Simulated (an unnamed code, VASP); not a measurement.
**One calculation of BN, two programs**

```
B N
1.0
     2.35424    0.00000    0.00000
    -1.17712    2.03883    0.00000
     0.00000    0.00000    3.90346
B N
2 2
Direct
  0.66667 0.33333 0.00101
  0.33333 0.66667 0.50101
  0.66667 0.33333 0.37399
  0.33333 0.66667 0.87399
```

Alike in both runs: functional r2SCAN; dispersion D3(BJ); k mesh 10 × 10 × 6; occupations gaussian, width 0.05 eV; no spin polarisation.

The unnamed code relaxed the structure, and its values are those at the end. VASP's run is a single point on that final structure, the one shown.

```csv
,VASP,unnamed code
version,VASP 6.6.1,unnamed code
potentials or method,"VASP PAW PBE potentials, release 64 (B, N)","scalar-relativistic, plane waves, PAW"
plane-wave cutoff (eV),520,500
valence electrons in the cell,16,16
```

|  | VASP | unnamed code | unnamed code less VASP |
| --- | --- | --- | --- |
| gap on the k mesh at the Fermi level (eV) | 5.38 | 5.43 | +0.057 |
| least direct gap on the mesh (eV) | 10.00 | 10.07 | +0.065 |
| rms of the force components (eV/Å) | 0.003 | 0.000 | -0.0032 |

The unnamed code warned: «dispersion_damping_borrowed».

Caveats: the PAW data sets were made with another functional, which shifts forces and pressure a little (VASP). r2SCAN opens gaps a little over a GGA but as a rule still falls short of measured ones. A k mesh can miss the band edges.

How long it took:

|  | unnamed code | VASP |
| --- | --- | --- |
| wall time | 20 s | not given |
| run on | 1 thread | 1 core |
| processor | Intel Xeon Platinum 8488C (Sapphire Rapids) | AMD EPYC 7R43 (Zen 3) |
| launch command | `dft run input.yaml --threads 1 --pin off --max-ram 2560MiB --backend cpu --events-out ev --progress --plain --runs-dir out` | `mpirun -np 1 vasp_std > vasp.out` |

Each run was timed once on a host shared with other jobs, which can slow it. The unnamed code's time covers its whole relaxation, of 5 steps. The unnamed code was a development build.
